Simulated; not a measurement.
Crystal: CrBr2.

```
CELL_PARAMETERS angstrom
3.74467 -1.83106 0.00000
3.74467 1.83106 0.00000
-0.72685 0.00000 6.46595
ATOMIC_POSITIONS crystal
Br 0.35423 0.35423 0.76677
Br 0.64577 0.64577 0.23323
Cr 0.00000 0.00000 0.00000
```

The cell is a database's computed one.

- Program: an electronic-structure code
- Task: relaxation of cell and atoms
- Functional: PBEsol
- Dispersion: D4
- Potentials or basis: built-in PAW
- Cutoff: 420 eV (not typed: the program's choice for these potentials)
- k mesh: 8 × 8 × 4
- Occupations: fermi-dirac, width 0.05 eV
- Spin: collinear spin, ferromagnetic start
- Starting moments: [0.0, 0.0, 3.0] μB

At the start: volume 29.56 Å³/atom.

Problem. Where does the relaxation end?

Solution. It ends after 8 steps and the volume is 24.68 Å³/atom (-16.5 %); space group C2/m (No. 12, to 0.05 Å); moment 4.00 μB per cell.

Step by step:
| step | energy change (eV) | largest force (eV/Å) | volume (Å³) |
| --- | --- | --- | --- |
| 1 | 0.0000 | 0.3150 | 88.67 |
| 2 | -0.0647 | 0.1014 | 82.42 |
| 3 | -0.0784 | 0.3613 | 73.80 |
| 4 | -0.1021 | 0.0968 | 76.17 |
| 5 | -0.1130 | 0.0233 | 73.84 |
| 6 | -0.1149 | 0.0051 | 73.89 |
| 7 | -0.1150 | 0.0028 | 74.04 |
| 8 | -0.1130 | 0.0023 | 74.04 |

Final structure:
```cif
data_structure
_symmetry_space_group_name_H-M 'P 1'
_symmetry_Int_Tables_number 1
_cell_length_a 3.8816
_cell_length_b 3.8816
_cell_length_c 6.0205
_cell_angle_alpha 94.260
_cell_angle_beta 94.260
_cell_angle_gamma 54.996
_cell_volume 74.04
loop_
_atom_site_label
_atom_site_type_symbol
_atom_site_fract_x
_atom_site_fract_y
_atom_site_fract_z
_atom_site_occupancy
Br1 Br 0.34681 0.34681 0.75268 1
Br2 Br 0.65319 0.65319 0.24732 1
Cr1 Cr 0.00000 0.00000 0.00000 1
```

Caveat: the volume moved by over 15 %; the plane-wave basis is chosen anew once the cell has moved, so the energies of steps on either side of that aren't comparable; the PAW data sets come from PBE, with cores solved anew for the run's functional, which leaves a small shift of forces and pressure.

The PBEsol+D4 cell relaxation behind this (3 atoms in its input) took 40 s on 2 threads of Intel Xeon Platinum 8488C (Sapphire Rapids), with a peak memory of 0.59 GiB. Command: `dft run input.yaml --threads 2 --pin off --max-ram 5632MiB --backend cpu --events-out ev --progress --plain --runs-dir out`. The host was shared, and the program was a development build.
